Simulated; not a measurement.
InGaN2 (P3m1) from a database of computed structures, relaxed with r2SCAN. The symmetry is P3m1 (No. 156, trigonal); conventional cell a = 3.359 Å, c = 5.505 Å, 13.45 Å³ an atom. Around In lie 4 N at 2.10–2.18 Å; around Ga lie 4 N at 1.92–2.03 Å; around N lie 1 Ga at 1.92 Å and 3 In at 2.10 Å; around N lie 3 Ga at 2.03 Å and 1 In at 2.18 Å.

```xyz
4
Lattice="3.3594 0.0000 0.0000 -1.6797 2.9093 0.0000 0.0000 0.0000 5.5048" Properties=species:S:1:pos:R:3 pbc="T T T"
In    0.0000    0.0000    5.4918
Ga    1.6797    0.9698    2.7275
N     1.6797    0.9698    0.8048
N     0.0000    0.0000    3.3155
```

The questions ask for values computed with an electronic-structure code on this geometry. The values are computed, non-magnetic, and not measurements.

Given (12×12×6 mesh): LDA gives a direct gap of 0.34 eV at Γ.

Q: Estimate the gap with PBE+SOC on 12×12×6.

A: PBE+SOC gives a direct gap of 0.35 eV at Γ. Spin-orbit coupling itself accounts for 0.00 eV. The gap differs by +0.01 eV from LDA's.

Q: How does the gap change from LDA to PBE0 (6×6×4)?

A: With PBE0 the gap is 2.06 eV and direct, at Γ. The gap differs by +1.72 eV from LDA's.

Q: How strongly does the crystal screen a field with clamped ions (PBE)?

A: The clamped-ion dielectric constant comes out as 8.23 along x and y, 8.10 along z. Born charges, averaged over directions: In +2.83, Ga +2.77, N -2.83 to -2.78 e.

Q: How do the levels compare, in gap and in cost?

A: r2SCAN covers 30 % of the step from PBE to HSE06, while HSE06 needs about 4 times r2SCAN's cost (on a coarser mesh). For gaps to 0.1 eV, spin-orbit coupling (up to 0.01 eV here) can be left out. Among these functionals the gap stays direct.

Only the levels marked +SOC include spin-orbit coupling.

The meshes of the hybrids are coarse, so their gaps aren't converged to the digits shown.

Run times: 9 timed runs behind this (inputs of 4 atoms) took 6.3 s to 2.5 min of wall time each (median 35 s), on 2 threads of Arm Neoverse V2. Among them: LDA single point, 6.3 s; PBE band structure, 8.7 s; PBE relaxation, 13 s; r2SCAN relaxation, 45 s; HSE06 single point, 73 s; PBE0 single point, 74 s. Launch command: `dft run input.yaml --threads 2 --pin off --max-ram 2211MiB --backend cpu --events-out ev --progress --plain --runs-dir out`. Each time covers all that its run computed. The hosts were shared, so the times are rough. The program was a development build.
